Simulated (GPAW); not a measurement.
A run of GPAW 26.7.0 is set up as follows.

run.py

```python
import numpy as np
from ase.dft.bandgap import bandgap
from ase.io import read, write
from gpaw import GPAW, PW
from gpaw.spinorbit import soc_eigenstates

atoms = read('POSCAR')

calc = GPAW(mode=PW(600),
            xc={'name': 'C09-vdW', 'backend': 'libvdwxc'},
            kpts={'size': (6, 6, 3), 'gamma': True},
            occupations={'name': 'fermi-dirac', 'width': 0.05},
            nbands=24,
            convergence={'density': 1e-05, 'energy': 1e-05},
            maxiter=150,
            txt='gpaw.txt')
atoms.calc = calc
energy = atoms.get_potential_energy()
forces = atoms.get_forces()
calc.write('gs.gpw')
write('result.traj', atoms)
print(f'Energy: {energy:.6f} eV')
print('Forces (eV/A):')
print(forces.round(4))
print('Fermi level:', round(calc.get_fermi_level(), 4), 'eV')
print(f'Gap: {bandgap(calc)[0]:.4f} eV, direct: {bandgap(calc, direct=True)[0]:.4f} eV')

path = atoms.cell.bandpath('GMKGALHA,LM,KH', npoints=80, eps=1e-4)
bs_calc = calc.fixed_density(kpts=path, symmetry='off', nbands=38,
                             convergence={'bands': 'CBM+6.0', 'eigenstates': 1e-6}, txt='bands.txt')
bs = bs_calc.band_structure()
bs.write('bs.json')
print(f'Gap on the path: {bandgap(bs_calc)[0]:.4f} eV')

soc = soc_eigenstates(bs_calc, theta=90, phi=45)
np.savetxt('soc_bands.dat', soc.eigenvalues(), fmt='%.4f')
mesh = soc_eigenstates('gs.gpw', theta=90, phi=45)
np.savetxt('soc_mesh.dat', mesh.eigenvalues(), fmt='%.4f')
print('Fermi level with spin-orbit coupling:', round(mesh.fermi_level, 4), 'eV')
```

The input POSCAR:

```
HfS2
1.0
    3.6396641800      0.0000000000      0.0000000000
   -1.8198320900      3.1520416411      0.0000000000
    0.0000000000      0.0000000000      6.0555624700
Hf S
1 2
Direct
    0.0000000000      0.0000000000      0.0000000000
    0.3333333333      0.6666666667      0.2360479500
    0.6666666667      0.3333333333      0.7639520500
```

Potentials or basis: GPAW PAW data sets (gpaw-data 1.2.1), pw.

The run is started by

```bash
$ OMP_NUM_THREADS=1 python run.py
```

Problem. What does it give for the band gap along the path?

Solution. 1.06 eV, indirect (least direct gap 1.84 eV).

Problem. Estimate the band gap on the k mesh.

Solution. 1.12 eV, indirect (least direct gap 1.84 eV).

Problem. Predict the largest force.

Solution. 0.254 eV/Å.

Forces on the atoms (eV/Å):
```
Hf   0.000  0.000  0.000
S    0.000  0.000  0.254
S    0.000  0.000 -0.254
```

Caveat: spin-orbit coupling was added after a scalar SCF, so levels and gaps hold it while energy, forces, pressure and moments don't; this program's spin-orbit splittings come out too wide for heavy elements; the PAW data sets were made with another functional, which shifts forces and pressure a little.

**Measured values to compare with.**

From “Stress-Tuned Optical Transitions in Layered 1T-MX2 (M= Hf, Zr, Sn; X= S, Se) Crystals”, 2022, arxiv:2210.12074, for a bulk crystal of HfS2: band gap 1.96 eV (indirect).

Against the measured gap of HfS2, 1.96 eV (indirect; quoted in “Stress-Tuned Optical Transitions in Layered 1T-MX2 (M= Hf, Zr, Sn; X= S, Se) Crystals”, 2022, arxiv:2210.12074), the calculated 1.06 eV is off by -0.90 eV. The value is that of C09-vdW, without temperature or zero-point motion. The cell is a database's relaxed one, not the measured one, which moves gaps too.

The C09-vdW band structure behind this (3 atoms in its input) took 63 s (wall time) on one thread of Intel Xeon Platinum 8488C (Sapphire Rapids). The host was shared with other jobs, which can slow a run.
